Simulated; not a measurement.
A plane-wave DFT run (scalar-relativistic PAW potentials unless the input names others): input and command.

```yaml
crystal:
  lattice:
    - [4.1232627464, 0.0, 0.0]
    - [-2.0616313732, 3.5708502849, 0.0]
    - [0.0, 0.0, 6.7121128656]
  atoms:
    - { symbol: Cd, position: [0.6666666667, 0.3333333333, 0.4993822229] }
    - { symbol: Cd, position: [0.3333333333, 0.6666666667, -0.0006177771] }
    - { symbol: S, position: [0.6666666667, 0.3333333333, 0.8756187771] }
    - { symbol: S, position: [0.3333333333, 0.6666666667, 0.3756187771] }
basis:
  ecutwfc: 420
kpoints:
  mp_grid: { grid: [6, 6, 4] }
hamiltonian:
  xc: pbesol
scf:
  occupations: { method: gaussian, width: 0.02 }
  max_iter: 75
output:
  forces: true
  eigenvalues: true
  stress: true
total_charge: -4
```

```bash
dft run input.yaml --threads 1 --pin off --max-ram 2560MiB --backend cpu --events-out ev --progress --plain --runs-dir out
```

Abridged log:
```
Pseudopotentials: kind: paw
Pseudopotential: Cd, paw, valence charge 20, recommended cutoff 420 eV (normal)
Pseudopotential: S, paw, valence charge 6, recommended cutoff 420 eV (normal)
Functional definition: PBEsol
Crystal: 4 atoms, lattice volume = 98.826 Å³
Basis set: ecut = 420 eV, 1943 PW (Γ), exchange–correlation on 60×60×90 points (8 copies of the dense FFT grid, shifted against one another)
Bands: 34, of which v1, the nominal top of the filled ones, is band 28 counted from 1 (27 counted from 0)
Symmetry: 12 space group operations
Space group: P63mc (ITA 186), of the structure as read, at distance tolerance 4.6e-5 Å
k-points: 21 of 144 (time reversal used)
Initial density: superposition of atomic densities (neutral atoms scaled as one to the charged cell's electrons: chi_scale 0, normalization atom), corrected by the library's trained network
Initial wavefunctions: pseudopotential atomic-orbital guess
Functional: x = pbesol(κ = 0.804, μ = 0.12345679), c = pbesol(β = 0.046)
SCF iter   1: F=—  HF=-18171.707498 eV  |F-HF|=—  |Δ(HF+E_count)|=         —  Δρ=6.18e-1  dr2=4.39e2  ethr=1.77e-3  ⟨swp⟩=7.8  Hψ=3189  notcnv=0
SCF iter   2: F=—  HF=-18142.201811 eV  |F-HF|=—  |Δ(HF+E_count)|=    2.95e1  Δρ=4.15e-1  dr2=1.02e2  ethr=1.77e-3  ⟨swp⟩=4.1  Hψ=3643  notcnv=0  defer=31
SCF iter   3: F=—  HF=-18103.610352 eV  |F-HF|=—  |Δ(HF+E_count)|=    3.86e1  Δρ=1.19e-1  dr2=1.64e1  ethr=1.77e-3  ⟨swp⟩=4.4  Hψ=2306  notcnv=0  defer=33
SCF iter   4: F=—  HF=-18099.725275 eV  |F-HF|=—  |Δ(HF+E_count)|=    3.89e0  Δρ=4.89e-2  dr2=2.58e0  ethr=1.77e-3  ⟨swp⟩=3.6  Hψ=1599  notcnv=0  defer=19
automatic band count: iteration 4 solves 33 bands in place of 34: the levels show a gap, and the empty bands left out lie too high to hold charge; the band table lists the bands solved (type scf.n_extra_bands for more)
SCF iter   5: F=—  HF=-18099.401103 eV  |F-HF|=—  |Δ(HF+E_count)|=   3.24e-1  Δρ=1.59e-2  dr2=2.61e-1  ethr=1.77e-3  ⟨swp⟩=6.2  Hψ=2322  notcnv=0  defer=1
automatic band count: iteration 5 solves 34 bands in place of 33: the levels no longer show a gap clear of their residuals, so the SCF keeps every band
SCF iter   6: F=—  HF=-18099.368520 eV  |F-HF|=—  |Δ(HF+E_count)|=   3.26e-2  Δρ=3.92e-3  dr2=1.88e-2  ethr=4.66e-4  ⟨swp⟩=2.5  Hψ=1366  notcnv=0  defer=33
SCF iter   7: F=—  HF=-18099.364615 eV  |F-HF|=—  |Δ(HF+E_count)|=   3.91e-3  Δρ=1.65e-3  dr2=3.44e-3  ethr=3.35e-5  ⟨swp⟩=2.7  Hψ=1131  notcnv=0  defer=33
SCF iter   8: F=—  HF=-18099.363859 eV  |F-HF|=—  |Δ(HF+E_count)|=   7.56e-4  Δρ=5.17e-4  dr2=3.34e-4  ethr=6.14e-6  ⟨swp⟩=2.0  Hψ=1142  notcnv=0  defer=33
SCF iter   9: F=—  HF=-18099.363762 eV  |F-HF|=—  |Δ(HF+E_count)|=   9.75e-5  Δρ=1.58e-4  dr2=2.90e-5  ethr=5.97e-7  ⟨swp⟩=2.0  Hψ=1051  notcnv=0  defer=33
SCF iter  10: F=—  HF=-18099.363737 eV  |F-HF|=—  |Δ(HF+E_count)|=   2.50e-5  Δρ=2.08e-5  dr2=6.53e-7  ethr=5.17e-8  ⟨swp⟩=2.0  Hψ=1058  notcnv=0  defer=33
SCF iter  11: F=—  HF=-18099.363737 eV  |F-HF|=—  |Δ(HF+E_count)|=   4.58e-8  Δρ=9.00e-6  dr2=1.18e-7  ethr=1.79e-10  ⟨swp⟩=9.0  Hψ=3093  notcnv=0
SCF iter  12: F=-18099.363737 eV  HF=-18099.363737 eV  |F-HF|=7.65e-9  |Δ(HF+E_count)|=   2.61e-8  Δρ=3.50e-6  dr2=1.34e-8  ethr=1.79e-10  ⟨swp⟩=4.0  Hψ=2213  notcnv=0
SCF 1 converged in 12 iterations: F = -18099.363737 eV  dr2 = 1.34e-8
SCF converged after 12 iterations
Free energy (F): -18099.363737 eV
Harris-Foulkes:  -18099.363737 eV  (|F-HF|=7.65e-9)
Internal energy: -18099.362165 eV  (E = F + TS)
E sigma→0 (E₀):  -18099.362951 eV
Entropy (-TS):   -0.001572 eV (-0.393 meV/atom)
Fermi energy:    10.822886 eV
--- Forces (eV/Å), atoms counted from 1 ---
  atom   1  Cd     0.00000000     0.00000000     0.26084824
  atom   2  Cd     0.00000000     0.00000000     0.26084824
  atom   3  S      0.00000000     0.00000000    -0.26083667
  atom   4  S      0.00000000     0.00000000    -0.26083667
--- Stress (GPa, compression-positive) ---
       17.100732       0.000000       0.000000
        0.000000      17.100732       0.000000
        0.000000       0.000000      14.656256
  P = ⅓ Tr σ = 16.2859 GPa (162.859 kbar)
```

**Question.** Find the fault.

**Answer.** The fault is a net charge on a solid that should be neutral, 4 electrons a cell too many, offset by a uniform background, so that energy and pressure hang on that convention (total_charge: not typed → -4, the first being the value of the sound run). Setting it back cures it. The run converged all the same, with a total energy on another zero, pressure 16.29 GPa (with the neutralising background of the charged cell), largest force 0.261 eV/Å, no gap on the mesh, so convergence alone doesn't show that an input is right. A reference run on usual settings, whose relaxation ended at this geometry, converged, and the end of its own relaxation has pressure 0.00 GPa, largest force 0.005 eV/Å, gap on the mesh 1.09 eV.

It took 16 s on 1 thread of Arm Neoverse N1, with other jobs on the host, peak memory 0.33 GiB.